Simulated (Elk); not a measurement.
## KBr under changes of volume

One of the cells (35.937 Å³/atom); the others are scaled copies at fixed shape and fractional positions:

```
Br K
1.0
     0.00000    3.30000    3.30000
     3.30000    0.00000    3.30000
     3.30000    3.30000    0.00000
Br K
1 1
Direct
  0.50000 0.50000 0.50000
  0.00000 0.00000 0.00000
```

```yaml
Program: Elk 11.2.3 (patched build)
Functional: PBEsol
Potentials_or_basis: APW+lo converged
rgkmax: 10
k_mesh: 7 × 7 × 7
Occupations: fermi-dirac, width 0.05 eV
Spin: no spin polarisation
```

```tsv
volume (Å³/atom)	energy over the lowest point (meV/atom)	gap on the mesh (eV)
33.781	2.67	4.44
34.500	0.56	4.38
35.218	0.00	4.33
35.937	0.86	4.28
36.656	2.93	4.23
37.374	6.10	4.19
38.093	?	?
```

Problem. What does the run at 38.093 Å³/atom give?

Solution. Energy over the lowest point 10.24 meV/atom; gap on the mesh 4.15 eV.

Worked out: A Birch-Murnaghan fit of order 3 (a polynomial in V^(-2/3)) to the other rows has its minimum at 35.13 Å³/atom with B0 = V·E''(V) = 15.4 GPa and B' = 4.9. It gives 10.24 meV/atom at 38.093 Å³/atom, against the run's 10.24. A straight line through the other rows of the gap, of slope -2.48 eV per unit of ln V (its deformation potential), extrapolates to 4.14 eV, against the run's 4.15.

Energies are extrapolated to zero smearing.

Caveats: an odd mesh through Γ misses points on the zone boundary, where band edges often lie (some runs).

Spin-orbit coupling on Br is left out.

Run times: 7 timed runs behind this (PBEsol equation of state; inputs of 2 atoms) took 46 to 54 s of wall time each (median 49 s), on 2 threads of Arm Neoverse V2. Launch command: `OMP_NUM_THREADS=2 elk`. The hosts were shared with other jobs.
